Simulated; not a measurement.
# Antisite pairs in ScCu

Method: DFT PBE, scalar-relativistic, plane waves, PAW.

Plane waves to 420 eV, a k mesh through Γ of 6×5×6 on the computed 16-atom cell and Gaussian smearing (0.10 eV); no spin polarisation.

The ordered crystal (Pm-3m, 17.30 Å³/atom, no gap on the mesh), relaxed at this level:

```
CELL_PARAMETERS angstrom
3.25868 0.00000 0.00000
0.00000 3.25868 0.00000
0.00000 0.00000 3.25868
ATOMIC_POSITIONS crystal
Sc 0.50000 0.50000 0.50000
Cu 0.00000 0.00000 0.00000
```

The crystal stands on its own mesh of 14×14×14. The changed cells were relaxed on coarser meshes and computed once more on meshes like the one named, which can leave forces up to 0.25 eV/Å.

In a supercell of 16 atoms, with 8 Cu and 8 Sc sites, pairs of Cu and Sc were exchanged at random and each cell relaxed without symmetry:

```
pairs E − E(crystal) (eV a cell) per pair (eV) gap on mesh (eV)
    1                        1.85           1.85              0.00
```

**Question.** Estimate the equilibrium share of Sc on Cu sites against temperature.

**Answer.** For dilute pairs, mass action gives x_A x_B = exp(−ΔE/k_BT) for the shares of wrong atoms on the two sublattices. Equal numbers of wrong atoms make x on the Cu sites √(8/8) exp(−ΔE/2k_BT). With ΔE = 1.85 eV from the most dilute cell: 2e-8 at 600 K, 2e-5 at 1000 K, 8e-4 at 1500 K. One per cent is reached near 2340 K, if the crystal still stands there. One draw in a small cell holds the two wrong atoms close to each other and to their images, while the law wants them far apart, so ΔE is uncertain by tenths of an eV, in stiff covalent crystals by an eV or more; vibrations are left out.

Cost: 4 runs of about 31 core-minutes in all (earlier runs that led there not counted), on Intel Xeon Platinum 8375C (Ice Lake) (shared hosts).